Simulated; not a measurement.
SiO2: one atom moved along a line

Level of theory: DFT PBEsol, scalar-relativistic, plane waves, PAW. Settings: plane waves to 420 eV, k-mesh 6×6×4 (Γ-centred), Gaussian smearing 0.05 eV. No spin polarisation. Energies are free energies at this smearing, counted from the undisturbed cell; pressure is positive in compression.

The starting cell (relaxed at this level):

```xyz
9
Lattice="4.2847 -2.4737 0.0000 4.2847 2.4737 0.0000 0.0001 0.0000 5.4405" Properties=species:S:1:pos:R:3 pbc="T T T"
Si    2.0151   -1.1628    0.9068
Si    4.2848   -0.1465    2.7203
Si    6.5544   -1.1628    4.5338
O     3.6614    0.7932    3.8875
O     5.4289   -1.0930    3.3666
O     3.1406   -1.0930    2.0740
O     1.7675    0.3013    0.2606
O     4.9081    0.7932    1.5531
O     6.8020    0.3013    5.1800
```

Atom 1 (Si) is moved by x along the Cartesian unit vector (0.000, 1.000, 0.000); the cell and all other atoms stay fixed.

| x (Å) | ΔE (meV/cell) | force along x on the moved atoms (eV/Å) | pressure (GPa) | gap on the mesh (eV) |
| --- | --- | --- | --- | --- |
| -0.2000 | 763.4 | 7.16 | 2.0 | 5.31 |
| -0.1600 | 501.2 | 5.94 | 1.3 | 5.45 |
| -0.1200 | 289.5 | 4.63 | 0.8 | 5.56 |
| -0.0800 | 132.3 | 3.21 | 0.4 | 5.65 |
| -0.0400 | 34.0 | 1.68 | 0.1 | 5.71 |
| 0.0000 | 0.0 | 0.00 | 0.0 | 5.72 |
| 0.0800 | 150.2 | -3.89 | 0.4 | 5.66 |
| 0.1200 | 350.6 | -6.17 | 0.9 | 5.58 |
| 0.1600 | 647.8 | -8.74 | 1.7 | 5.49 |
| 0.2000 | 1054.3 | -11.64 | 2.7 | 5.38 |

Cost: 10 runs of about 7.4 core-minutes in all, on Intel Xeon Processor @ 2.50GHz (Skylake/Cascade Lake) (shared hosts).